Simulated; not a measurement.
Calculated electrostatic potentials at the Al nuclei for Li3AlH6

Cell: an entry of the Crystallography Open Database (COD).

Space group R-3:H (No. 148); a = 8.0712, c = 9.5130 Å, γ = 120.00°.

| site | Wyckoff | site symmetry | x | y | z |
| --- | --- | --- | --- | --- | --- |
| Li | 18f | 1 | 0.9576 | 0.2260 | 0.2911 |
| Al7 | 3b | -3. | 0.0000 | 0.0000 | 0.5000 |
| Al8 | 3a | -3. | 0.0000 | 0.0000 | 0.0000 |
| H9 | 18f | 1 | 0.5000 | 0.1390 | 0.4340 |
| H15 | 18f | 1 | 0.1582 | 0.1820 | 0.3900 |

One atom of each set is listed; the run and its k-mesh use a cell of 20 atoms with edges of 5.64, 5.64, 5.64 Å.

Method: Kohn–Sham DFT, PBE, plane waves and PAW, scalar-relativistic, 420 eV cutoff, Γ-centred 5×5×5 k-points, Fermi–Dirac smearing 0.02 eV.

The potential at a nucleus is that of all electrons and the other nuclei. A higher potential binds the core electrons more strongly, so differences between sites of one element are the initial-state part of core-level shifts.

Task: Rank the Al sites by the potential at the nucleus, lowest first, and give each against the lowest.
A. Al7: 6 H at 1.73 Å
B. Al8: 6 H at 1.75 Å

Result: A (0.00 V), B (0.20 V).

Time and hardware: a run of the calculation behind this (20 atoms in its input) needed 14 s of wall time on one thread of Arm Neoverse V1. Launch command: `dft run input.yaml --threads 1 --pin off --max-ram 2560MiB --backend cpu --events-out ev --progress --plain --runs-dir out`. The host was shared, and the program was a development build.
